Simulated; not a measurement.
**Could SrAs2Ru2 exist in this structure?**

Plane-wave DFT with scalar-relativistic PAW potentials. The crystal relaxes under PBE to I4/mmm with a = 4.202 Å, c = 11.384 Å, 20.10 Å³/atom. No spin polarisation.

Space group I4/mmm (No. 139). a = 4.202 Å, b = 4.202 Å, c = 11.384 Å, α = 90.00°, β = 90.00°, γ = 90.00°
```csv
atom,site,symmetry,x,y,z
Sr,2a,4/mmm,0.0000,0.0000,0.0000
As,4e,4mm,0.5000,0.5000,0.1419
Ru,4d,-4m2,0.5000,0.0000,0.2500
```

Problem. Test it against the elements, against displacements at the zone centre and against strain.

Solution.
- Energy over the elements: -0.657 eV/atom (PBE, standard states in the same functional, gases uncorrected)
- Optical modes at Γ: all 12 real, 103 to 278 cm⁻¹ (PBEsol, no gap at this level, so no LO-TO term)
- Least eigenvalue of the elastic tensor: 39 GPa (PBEsol, smearing 0.15 eV on a cell relaxed with it; where the run has no gap this value hangs on mesh and smearing)

It passes all three tests. So it is a local minimum against everything tried and bound against the elements. Modes at other wave vectors, other structures and decomposition into other compounds weren't tested here. The modes and the tensor belong to cells relaxed at their own level (19.07 Å³/atom for the tensor), not to the cell shown; modes and shear constants soften as a cell grows, so the larger cell shown may fail a test that the smaller one passes.

Cost: 3 runs of about 57 core-minutes in all, on Arm Neoverse V1, AMD EPYC 7R13 Processor (Zen 3) (shared hosts).